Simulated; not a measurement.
**Ba: the effect of target pressure**

The system is Ba.

```
Ba
1.0
     0.00000    3.23267    3.23267
     3.23267    0.00000    3.23267
     3.23267    3.23267    0.00000
Ba
1
Direct
  0.00000 0.00000 0.00000
```

This isn't the form of Ba at room conditions, which is bcc.

Alike in all runs:

```yaml
Program: an electronic-structure code
Task: relaxation of cell and atoms
Functional: PBEsol
Potentials_or_basis: built-in PAW
Cutoff: "420 eV (not typed: the program's choice for these potentials)"
k_mesh: 7 × 7 × 7
Occupations: fermi-dirac, width 0.05 eV
Spin: no spin polarisation
```

Each run relaxes the cell or the atoms first.

Task: One run gave: relaxed volume 39.77 Å³/atom. Which target pressure did it use?
A. 2 GPa
B. 20 GPa
C. 0 GPa
D. 10 GPa
E. 5 GPa

Result: E.

```csv
target pressure,relaxed volume (Å³/atom)
0 GPa,59.61
2 GPa,48.30
5 GPa,39.77
10 GPa,32.47
20 GPa,25.19
30 GPa,22.80
```

Caveats: the plane-wave basis is chosen anew once the cell has moved, so the energies of steps on either side of that aren't comparable; the PAW data sets come from PBE, with cores solved anew for the run's functional, which leaves a small shift of forces and pressure; the volume moved by over 15 % (some runs).

Run times: 6 timed runs behind this (PBEsol cell relaxation) took 2.6 to 5.6 s of wall time each (median 4.2 s), on 2 threads of Arm Neoverse V2. Launch command: `dft run input.yaml --threads 2 --pin off --max-ram 5632MiB --backend cpu --events-out ev --progress --plain --runs-dir out`. The hosts were shared, and the program was a development build.
